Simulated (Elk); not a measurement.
**Deep levels in Mo**

```
Mo
1.0
    -1.58381    1.58381    1.58381
     1.58381   -1.58381    1.58381
     1.58381    1.58381   -1.58381
Mo
1
Direct
  0.00000 0.00000 0.00000
```

The conventional cell has a = 3.168 Å, b = 3.168 Å, c = 3.168 Å, α = 90.00°, β = 90.00°, γ = 90.00°. Mo (atom 1) is surrounded by 8 Mo at 2.74 Å.

Structure from Materials Project entry mp-129 (possibly hypothetical), not relaxed further.

The calculation used Elk 11.2.3 with local patches, DFT, PBE, all-electron APW+lo, Dirac cores, scalar-relativistic bands.

Numerical set-up: a Γ-centred 13×13×13 k mesh, Fermi–Dirac smearing of 0.0544 eV, R·Kmax = 8 on the mean sphere radius, lmax = 10, no spin polarisation; no run of a second program bears this one out, and levels, gaps and moments can depend on Elk's basis and start.

Levels are Kohn–Sham eigenvalues in eV below the Fermi level. Cores are solved by the Dirac equation on point nuclei, without Breit or QED terms; the bands are scalar-relativistic. These are initial-state values: measured binding energies are usually larger (except deep s levels of the heaviest atoms), while splittings and shifts carry over better.

Mo (sphere radius 2.39 bohr, 39.89 e inside): 1s 19810.3, 2s 2795.0, 2p1/2 2570.9, 2p3/2 2464.4, 3s 473.34, 3p1/2 388.10, 3p3/2 370.55, 3d3/2 219.93, 3d5/2 216.61

Question: What are the spin–orbit splittings of the core shells of Mo?

Answer: 2p 106.5 eV, 3p 17.6 eV, 3d 3.3 eV.

Shifts from these values (positive: deeper below the Fermi level) under changes of the run:

```csv
change,Mo 1s (eV),Mo 3d5/2 (eV)
volume scaled by 0.96,-0.10,-0.08
volume scaled by 1.04,+0.08,+0.07
volume scaled by 0.94,-0.15,-0.13
volume scaled by 0.98,-0.05,-0.04
volume scaled by 1.01,+0.02,+0.02
volume scaled by 0.99,-0.02,-0.02
volume scaled by 1.02,+0.04,+0.04
volume scaled by 1.06,+0.12,+0.10
```

Time and hardware: 9 timed runs behind this needed 13 to 25 s of wall time each (median 18 s), on one thread of Arm Neoverse N1 or Arm Neoverse V1 (where recorded). Launch command of the longest: `OMP_NUM_THREADS=1 elk`. Some hosts were shared with other jobs.
